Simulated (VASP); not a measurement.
YTl:

```
CELL_PARAMETERS angstrom
3.75100 0.00000 0.00000
0.00000 3.75100 0.00000
0.00000 0.00000 3.75100
ATOMIC_POSITIONS crystal
Tl 0.00000 0.00000 0.00000
Y 0.50000 0.50000 0.50000
```

| Property | Result |
| --- | --- |
| Program | VASP 6.6.1 |
| Task | single point |
| Functional | PBE |
| Potentials or basis | VASP PAW PBE potentials, release 64 (Tl_d, Y_sv) |
| Cutoff | 520 eV |
| k mesh | 7 × 7 × 7 |
| Occupations | fermi-dirac, width 0.05 eV |
| Spin | no spin polarisation |

On this cell: pressure 2.3 GPa; largest force zero by symmetry; band gap on the k mesh none (metal or under the smearing width).

The same run follows on a disturbed copy (atoms moved at random, drawn with an rms of 0.05 Å):

```
CELL_PARAMETERS angstrom
3.75100 0.00000 0.00000
0.00000 3.75100 0.00000
0.00000 0.00000 3.75100
ATOMIC_POSITIONS crystal
Tl 0.01095 0.99504 0.00768
Y 0.49402 0.50388 0.49435
```

Question: What does the disturbed cell give?

Answer: The energy (extrapolated to zero smearing) moves by +4.3 meV/atom; pressure 2.4 GPa; largest force 0.204 eV/Å; band gap on the k mesh none (metal or under the smearing width).

Forces on the atoms (eV/Å):
```
Tl  -0.148  0.077 -0.117
Y    0.148 -0.077  0.117
```

Stress tensor (GPa, compression positive):
```
 2.41 -0.06  0.10
-0.06  2.45 -0.05
 0.10 -0.05  2.43
```

Run times: of two timed runs behind this (PBE single point; inputs of 2 atoms), the shorter took 33 s of wall time and the longer 3.2 min, on one MPI rank of AMD EPYC 7R43 (Zen 3). Launch command: `mpirun -np 1 vasp_std > vasp.out`. The hosts were shared with other jobs, which can slow a run.
